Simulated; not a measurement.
Crystal: TePt.

```
Pt Te
1.0
     1.98157    1.14406    6.66103
    -1.98157    1.14406    6.66103
     0.00000   -2.28812    6.66103
Pt Te
2 2
Direct
  0.12967 0.12967 0.12967
  0.87033 0.87033 0.87033
  0.40200 0.40200 0.40200
  0.59800 0.59800 0.59800
```

Base run:

| Property | Result |
| --- | --- |
| Program | unnamed code |
| Functional | RPBE |
| Potentials or basis | built-in PAW |
| Cutoff | 420 eV (not typed: the program's choice for these potentials) |
| k mesh | 8 × 8 × 8 |
| Occupations | fermi-dirac, width 0.05 eV |
| Spin | no spin polarisation |

Its results: band gap on the k mesh none (metal or under the smearing width); pressure 7.4 GPa; largest force 0.467 eV/Å.

Task: The run is repeated on the same cell with these changes: functional from RPBE to revPBE. What comes out?

Result: Band gap on the k mesh none (metal or under the smearing width); pressure 6.7 GPa; largest force 0.442 eV/Å.

Caveats: spin-orbit coupling is left out, which moves the levels of the heavy elements; the PAW data sets come from PBE, with cores solved anew for the run's functional, which leaves a small shift of forces and pressure.

Wall times with 4 atoms in the input: RPBE band structure, 11 s; revPBE band structure, 14 s. They ran on 2 threads of Intel Xeon Platinum 8259CL (Skylake/Cascade Lake). The times give a sense of scale, and aren't a controlled comparison. The hosts were shared, so the times are rough. The program was a development build.
